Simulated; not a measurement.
HBr on a (111) slab of Ta (Fm-3m (No. 225)), 3 planes, outer planes Ta (top) and Ta (bottom), 1 a cell of 30.3 Å², relaxed and still whole (its atoms last):

```
Ta Br H
1.0
     5.91368    0.00000    0.00000
    -2.95684    5.12140    0.00000
     0.00000    0.00000   24.35750
Ta Br H
12 1 1
Direct
  0.33333 0.16667 0.32844
  0.33333 0.66667 0.32844
  0.83333 0.16667 0.32844
  0.83333 0.66667 0.32844
  0.66723 0.33445 0.42821
  0.66723 0.83277 0.42821
  0.16667 0.33333 0.42895
  0.16555 0.83277 0.42821
  0.00010 0.49990 0.52885
  0.00010 0.00021 0.52885
  0.49979 0.49990 0.52885
  0.50000 0.00000 0.52642
  0.50000 0.00000 0.68850
  0.50000 0.00000 0.62837
```

Computed with an electronic-structure code, DFT PBE+D3(BJ), scalar-relativistic, plane waves, PAW. Settings: cutoff 420 eV, Γ-centred mesh 4×4×1 on the computed 14-atom cell, Gaussian smearing of 0.10 eV; no spin polarisation. A dipole correction removes the field between periodic images along c.

It binds with 0.28 eV a molecule against the clean slab and the free molecule (no zero-point or thermal terms); its shortest contact is H–Ta 2.48 Å. Take first-order desorption with no barrier to adsorption, no reaction on the face and an assumed prefactor of 10^13 s⁻¹.

Task: How long does a molecule stay at 400 K?

Result: τ = ν⁻¹·exp(E/k_BT) with k_BT = 0.0345 eV: E/k_BT = 8.1, so τ ≈ 3×10^-10 s. At about one hit a site a second (10⁻⁶ mbar) the coverage is near τ × 1 s⁻¹, so a layer needs more than atmospheric pressure.

Task: Where does its peak lie in a desorption experiment heated at 2 K/s?

Result: The peak obeys E/(k_B·T_p²) = (ν/β)·exp(−E/k_BT_p). Solving gives T_p ≈ 107 K (E/k_BT_p = 30.5). An error of 0.1 eV in E moves it by about 38 K, and larger molecules have larger prefactors, which lowers it.

Task: Another start (flat) ends as Br + H with E_ads = -5.50 eV (negative is bound). What does this add?

Result: The reacted state lies 5.22 eV below the whole molecule, and a relaxation reached it with no barrier from that start. The whole molecule may then be a precursor, and τ and T_p above hold only if it doesn't react first.

The reference crystal is the fcc form of Ta, which isn't its usual structure.

Wall time of the runs, where recorded: PBE+D3(BJ) cell relaxation, 4 s; PBE+D3(BJ) single point (3 runs, 2 to 14 atoms), 1.6 to 9.8 s each; PBE+D3(BJ) relaxation (5 runs, 2 to 14 atoms), 13 s to 4 min each. They ran on 4 threads of various Arm Neoverse and Intel Xeon processors. Launch command of the longest: `dft run input.yaml --threads 4 --pin off --max-ram 10240MiB --backend cpu --events-out ev --progress --plain --runs-dir out`. This isn't a like-for-like benchmark. The hosts were shared with other jobs. The program was a development build.
